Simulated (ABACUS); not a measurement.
# ZrS3 (P2_1/m) in ABACUS: further runs, part 2 of 2

ABACUS 3.10.1. The steps go on from the part before.

**3. Relaxation of cell and atoms, PBEsol**

run_abacus.py reads:

```python
"""Relaxation by an ASE optimiser with ABACUS as a small file-based calculator."""
import re
import subprocess
import spglib
from ase import Atoms
import numpy as np
from ase.calculators.calculator import Calculator, all_changes
from ase.filters import FrechetCellFilter
from ase.io import read
from ase.optimize import BFGS
from ase.stress import full_3x3_to_voigt_6_stress
from ase.units import Bohr, GPa

atoms = read("ZrS3.cif")
cell, frac, numbers = spglib.standardize_cell((atoms.cell[:], atoms.get_scaled_positions(), atoms.numbers), to_primitive=True, symprec=1e-4)
atoms = Atoms(numbers=numbers, cell=cell, scaled_positions=frac, pbc=True)  # the primitive cell
atoms = atoms[(-atoms.numbers).argsort(kind="stable")]  # ABACUS lists atoms element by element
pseudo = {'Zr': 'Zr_ONCV_PBE-1.2.upf', 'S': 'S_ONCV_PBE-1.2.upf'}
orbital = {}
magmoms = None
kmesh = [4, 5, 2]
params = {
    'suffix': 'ZrS3',
    'calculation': 'scf',
    'basis_type': 'pw',
    'pseudo_dir': './',
    'symmetry': 1,
    'dft_functional': 'pbesol',
    'ecutwfc': 66,
    'pseudo_rcut': 7,
    'nspin': 1,
    'nbands': 36,
    'ks_solver': 'dav',
    'smearing_method': 'fd',
    'smearing_sigma': 0.00367493,
    'scf_thr': 1e-08,
    'scf_nmax': 100,
    'mixing_type': 'broyden',
    'mixing_beta': 0.7,
    'cal_force': 1,
    'cal_stress': 1,
    'kpar': 4,
}

def write_input(atoms):
    symbols = atoms.get_chemical_symbols()
    elements = list(dict.fromkeys(symbols))
    lines = ["ATOMIC_SPECIES"] + [f"{e} {atoms.get_masses()[symbols.index(e)]:.4f} {pseudo[e]}" for e in elements]
    if orbital:
        lines += ["", "NUMERICAL_ORBITAL"] + [orbital[e] for e in elements]
    lines += ["", "LATTICE_CONSTANT", f"{1 / Bohr:.10f}", "", "LATTICE_VECTORS"]
    lines += [" ".join(f"{x:.10f}" for x in v) for v in atoms.cell]
    lines += ["", "ATOMIC_POSITIONS", "Direct"]
    for e in elements:
        lines += ["", e, "0.0", str(symbols.count(e))]
        for i, p in enumerate(atoms.get_scaled_positions(wrap=False)):
            if symbols[i] == e:
                mag = "" if magmoms is None else " mag " + " ".join(str(x) for x in (magmoms[i] if isinstance(magmoms[i], list) else [magmoms[i]]))
                lines.append(" ".join(f"{x:.10f}" for x in p) + " 1 1 1" + mag)
    open("STRU", "w").write("\n".join(lines) + "\n")
    open("KPT", "w").write("K_POINTS\n0\nGamma\n%d %d %d 0 0 0\n" % tuple(kmesh))
    open("INPUT", "w").write("INPUT_PARAMETERS\n" + "".join(f"{k:<20s}{v}\n" for k, v in params.items()))

class Abacus(Calculator):
    implemented_properties = ["energy", "free_energy", "forces", "stress"]

    def calculate(self, atoms=None, properties=("energy",), system_changes=all_changes):
        super().calculate(atoms, properties, system_changes)
        write_input(self.atoms)
        subprocess.run(['mpirun', '-np', '4', 'abacus'], check=True)
        log = open("OUT.ZrS3/running_scf.log").read()
        if "charge density convergence is achieved" not in log:
            raise RuntimeError("SCF not converged")
        rows = lambda title, n: np.array([l.split()[-3:] for l in log.split(title)[-1].split("\n")[2:2 + n]], float)
        energy = float(re.findall(r"FINAL_ETOT_IS (\S+)", log)[-1])
        stress = -rows("TOTAL-STRESS", 3) / 10 * GPa  # ABACUS prints kbar, compression positive
        self.results = dict(energy=energy, free_energy=energy, forces=rows("TOTAL-FORCE", len(self.atoms)), stress=full_3x3_to_voigt_6_stress(stress))

atoms.calc = Abacus()
opt = BFGS(FrechetCellFilter(atoms), logfile="opt.log", trajectory="relax.traj")
print("optimiser converged:", opt.run(fmax=0.01, steps=60))
```

ZrS3.cif reads:

```cif
data_ZrS3
_cell_length_a 5.17848427
_cell_length_b 3.65162466
_cell_length_c 9.19788831
_cell_angle_alpha 90.00000000
_cell_angle_beta 97.42242663
_cell_angle_gamma 90.00000000
_space_group_name_H-M_alt 'P2_1/m'
_space_group_name_Hall '-P 2yb'
_space_group_IT_number 11
loop_
_space_group_symop_operation_xyz
'x,y,z'
'-x,-y,-z'
'-x,y+1/2,-z'
'x,-y+1/2,z'
loop_
_atom_site_label
_atom_site_type_symbol
_atom_site_symmetry_multiplicity
_atom_site_Wyckoff_symbol
_atom_site_fract_x
_atom_site_fract_y
_atom_site_fract_z
_atom_site_occupancy
Zr1 Zr 2 e 0.7152415500 0.2500000000 0.3482132700 1
S1 S 2 e 0.4766156600 0.7500000000 0.1761873800 1
S2 S 2 e 0.7621364200 0.7500000000 0.5527937500 1
S3 S 2 e 0.1257356200 0.2500000000 0.8240944100 1
```

Potentials or basis: SG15 ONCV 1.2 PBE, plane waves.

Started as:

```console
$ OMP_NUM_THREADS=1 python run_abacus.py > log
```

running log:

```text
ABACUS v3.10.1

               Atomic-orbital Based Ab-initio Computation at UStc

 ------------------------------------------------------------------------------------

 READING GENERAL INFORMATION
                           global_out_dir = OUT.ZrS3/
                           global_in_card = INPUT
                               pseudo_dir = ./
                              orbital_dir =
                                    DSIZE = 4
                                    GSIZE = 1

 READING UNITCELL INFORMATION
                                    ntype = 2
                  lattice constant (Bohr) = 1.88973
              lattice constant (Angstrom) = 1

 READING ATOM TYPE 1
                               atom label = Zr
                      L=0, number of zeta = 1
                      L=1, number of zeta = 1
                      L=2, number of zeta = 1
             number of atom for this type = 2

 READING ATOM TYPE 2
                               atom label = S
                      L=0, number of zeta = 1
                      L=1, number of zeta = 1
                      L=2, number of zeta = 1
             number of atom for this type = 6
[... 351 lines left out ...]
 E_band         -21.5642115517       -293.3961499802
 E_one_elec     -116.9806127096      -1591.6028883817
 E_Hartree      80.5461508692        1095.8866037893
 E_xc           -50.2689277850       -683.9438502260
 E_Ewald        -225.9736035875      -3074.5286063836
 E_entropy(-TS) -0.0000005301        -0.0000072119
 E_descf        0.0000000000         0.0000000000
 E_exx          0.0000000000         0.0000000000
 E_Fermi        0.5907814336         8.0379937693
----------------------------------------------------------

 charge density convergence is achieved
 final etot is -4254.1887484 eV
 EFERMI = 8.0379937693 eV

 STATE ENERGY(eV) AND OCCUPATIONS    NSPIN == 1
 1/5 kpoint (Cartesian) = 0.0000 0.0000 0.0000 (10149 pws)
       1       -40.9397      0.0500000
       2       -40.9359      0.0500000
       3       -19.1082      0.0500000
       4       -19.0578      0.0500000
       5       -18.9376      0.0500000
       6       -18.9250      0.0500000
[... 180 lines left out ...]
      35        10.7823    2.91369e-25
      36        11.2558    2.24611e-29

------------------------------------------------------------------------------------------
 TOTAL-FORCE (eV/Angstrom)
------------------------------------------------------------------------------------------
                       Zr1        -0.0000776606         0.0000000000        -0.0001733777
                       Zr2         0.0000776606         0.0000000000         0.0001733777
                        S1         0.0030134928         0.0000000000         0.0043913020
                        S2        -0.0030134928         0.0000000000        -0.0043913020
                        S3        -0.0007907023         0.0000000000         0.0003342086
                        S4         0.0007907023         0.0000000000        -0.0003342086
                        S5        -0.0041969085         0.0000000000         0.0046933783
                        S6         0.0041969085         0.0000000000        -0.0046933783
------------------------------------------------------------------------------------------

----------------------------------------------------------------
 TOTAL-STRESS (KBAR)
----------------------------------------------------------------
         0.0518041593         0.0000000000        -0.2815223615
         0.0000000000        -0.0792921053         0.0000000000
        -0.2815223615         0.0000000000         0.0321138296
----------------------------------------------------------------
 TOTAL-PRESSURE: 0.001542 KBAR

 --------------------------------------------
 !FINAL_ETOT_IS -4254.1887484138524087 eV
 --------------------------------------------
```

Run time: 19 min. Hardware: 4 MPI ranks of Intel Xeon 6975P-C (Granite Rapids), shared host; peak memory 0.88 GiB.

What came out:

```
Free energy                            : -4254.1887 eV
Relaxed volume                         : 20.72 Å³/atom
Relaxed cell                           : a = 5.096 Å, b = 3.612 Å, c = 9.079 Å, α = 90.00°, β = 97.28°, γ = 90.00°
Space group after relaxing (to 0.05 Å) : P2_1/m (No. 11)
Energy gained by relaxing              : 6.9 meV/atom
Ionic steps                            : 32
Pressure after relaxing                : 0.0 GPa
Largest force after relaxing           : 0.006 eV/Å
Band gap on the k mesh                 : 0.96 eV, indirect (least direct gap 1.09 eV)
```

Forces on the atoms (eV/Å):
```
Zr   0.000  0.000  0.000
Zr   0.000  0.000  0.000
S    0.003  0.000  0.004
S   -0.003  0.000 -0.004
S   -0.001  0.000  0.000
S    0.001  0.000  0.000
S   -0.004  0.000  0.005
S    0.004  0.000 -0.005
```

The path:
```csv
step,energy change (eV),largest force (eV/Å),pressure (GPa),volume (Å³)
1,0.0000,0.4685,-1.66,172.47
2,-0.0124,0.2768,-1.84,172.27
3,-0.0273,0.1442,-1.92,171.54
4,-0.0337,0.1949,-1.69,170.89
5,-0.0430,0.2071,-0.98,169.52
6,-0.0474,0.1348,-0.39,168.66
7,-0.0498,0.0837,-0.04,168.24
8,-0.0509,0.0913,0.03,168.12
9,-0.0519,0.0865,0.01,168.01
10,-0.0526,0.0701,-0.06,167.87
11,-0.0530,0.0866,-0.12,167.72
12,-0.0534,0.0774,-0.17,167.55
13,-0.0539,0.0622,-0.18,167.35
14,-0.0544,0.0653,-0.16,167.13
15,-0.0547,0.0525,-0.11,167.00
16,-0.0549,0.0378,-0.05,166.93
17,-0.0550,0.0194,-0.02,166.89
18,-0.0550,0.0150,-0.01,166.86
19,-0.0550,0.0103,-0.01,166.82
20,-0.0550,0.0132,-0.02,166.79
21,-0.0551,0.0214,-0.04,166.71
22,-0.0552,0.0305,-0.05,166.62
23,-0.0552,0.0287,-0.05,166.50
24,-0.0553,0.0144,-0.04,166.44
25,-0.0553,0.0062,-0.03,166.44
26,-0.0553,0.0078,-0.02,166.45
27,-0.0553,0.0138,-0.01,166.44
28,-0.0554,0.0255,0.01,166.38
29,-0.0554,0.0344,0.02,166.23
30,-0.0554,0.0310,0.02,165.99
31,-0.0553,0.0159,0.01,165.80
32,-0.0553,0.0063,0.00,165.77
```

Final structure:
```
CELL_PARAMETERS angstrom
5.09590 0.00000 0.00525
0.00000 3.61230 0.00000
-1.16011 0.00000 9.00439
ATOMIC_POSITIONS crystal
Zr 0.71523 0.25000 0.34718
Zr 0.28477 0.75000 0.65282
S 0.47066 0.75000 0.17475
S 0.52934 0.25000 0.82525
S 0.76254 0.75000 0.55472
S 0.23746 0.25000 0.44528
S 0.11919 0.25000 0.82548
S 0.88081 0.75000 0.17452
```

Caveat: the potentials were made for another functional, which shifts forces and pressure; an odd mesh through Γ misses points on the zone boundary, where band edges often lie; this functional lacks dispersion, which binds the layers, so the pressure and a relaxed spacing across them are unreliable.
